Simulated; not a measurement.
Crystal: HgS.

```xyz
2
Lattice="0.0000 2.9259 2.9259 2.9259 0.0000 2.9259 2.9259 2.9259 0.0000" Properties=species:S:1:pos:R:3 pbc="T T T"
Hg    0.0000    0.0000    0.0000
S     4.3888    4.3888    4.3888
```

Measurements of this composition are mostly on another form, of space group No. 152.

Base run:

| Property | Result |
| --- | --- |
| Program | unnamed code |
| Functional | PBE |
| Potentials or basis | built-in PAW |
| Cutoff | 420 eV (not typed: the program's choice for these potentials) |
| k mesh | 8 × 8 × 8 |
| Occupations | fermi-dirac, width 0.05 eV |
| Spin | no spin polarisation |

Its results: band gap on the k mesh none (metal or under the smearing width); pressure 4.3 GPa.

Problem. The run is repeated on the same cell with these changes: functional from PBE to r2SCAN; cutoff from 420 eV (not typed: the program's choice for these potentials) to 500 eV (not typed: the program's choice for these potentials). What comes out?

Solution. Band gap on the k mesh none (metal or under the smearing width); pressure 2.5 GPa.

Caveats: spin-orbit coupling is left out, which moves the levels of the heavy elements; the PAW data sets come from PBE, with cores solved anew for the run's functional, which leaves a small shift of forces and pressure (some runs).

Wall times with 2 atoms in the input: PBE band structure, 5.8 s; r2SCAN band structure, 10 s. They ran on 2 threads of Arm Neoverse V1. Launch command: `dft run input.yaml --threads 2 --pin off --max-ram 5120MiB --backend cpu --events-out ev --progress --plain --runs-dir out`. The times give a sense of scale, and aren't a controlled comparison. The hosts were shared, and the program was a development build.
